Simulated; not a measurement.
Method: DFT PBE, scalar-relativistic, plane waves, PAW.

Plane waves to 420 eV, a k mesh through Γ of 9×9×8 on the computed 3-atom cell and Gaussian smearing (0.02 eV); no spin polarisation.

Structure with the computed forces (eV/Å) in the last three columns:

```xyz
3
Lattice="3.7446 0.0000 0.0000 -1.8723 3.2430 0.0000 0.0000 0.0000 3.9349" Properties=species:S:1:pos:R:3:forces:R:3 pbc="T T T" pressure_GPa=8.12
Y     0.0000    0.0000   -0.3081    0.0000    0.0000    2.5640
H     0.0000    2.1620    0.3073    0.0000    0.0000   -0.8720
Se    1.8723    1.0810    1.9683    0.0000    0.0000   -1.6920
```

Stress tensor (GPa, compression positive):

```
8.97 0.00 0.00
0.00 8.97 0.00
0.00 0.00 6.40
```

Run time: the PBE single point behind this (3 atoms in its input) needed 8.4 s of wall time on one thread (processor not recorded). The program was a development build.
